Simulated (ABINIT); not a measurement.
The system is BaF2 (Frankdicksonite).

```
Ba F
1.0
     0.00000    3.10005    3.10005
     3.10005    0.00000    3.10005
     3.10005    3.10005    0.00000
Ba F
1 2
Direct
  0.00000 0.00000 0.00000
  0.75000 0.75000 0.75000
  0.25000 0.25000 0.25000
```

Base run:

| Item | Value |
| --- | --- |
| Program | ABINIT 10.8.3 (patched build) |
| Functional | PBE |
| Potentials or basis | SG15 NC PBE v1.2 |
| Cutoff | 1143 eV |
| k mesh | 8 × 8 × 8 |
| Occupations | fermi-dirac, width 0.05 eV |
| Spin | no spin polarisation |

Its results: band gap on the k mesh 6.86 eV, indirect (least direct gap 6.95 eV); pressure 1.1 GPa.

Problem. The run is repeated on the same cell with these changes: functional from PBE to LDA-PZ; potentials or basis from SG15 NC PBE v1.2 to JTH PAW LDA v2.0; cutoff from 1143 eV to 626 eV. What comes out?

Solution. Band gap on the k mesh 6.38 eV, indirect (least direct gap 6.47 eV); pressure -3.7 GPa.

Caveats: spin-orbit coupling is left out, which moves the levels of the heavy elements; this set's barium file shifts pressures by 1.5 GPa and gaps by 0.1 eV against other sets (some runs).

Wall times with 3 atoms in the input: LDA-PZ band structure, 71 s; PBE band structure, 13 min. They ran on one thread of Arm Neoverse V2. Launch command: `abinit run.abi > log 2>&1`. This isn't a like-for-like benchmark. The hosts were shared with other jobs.
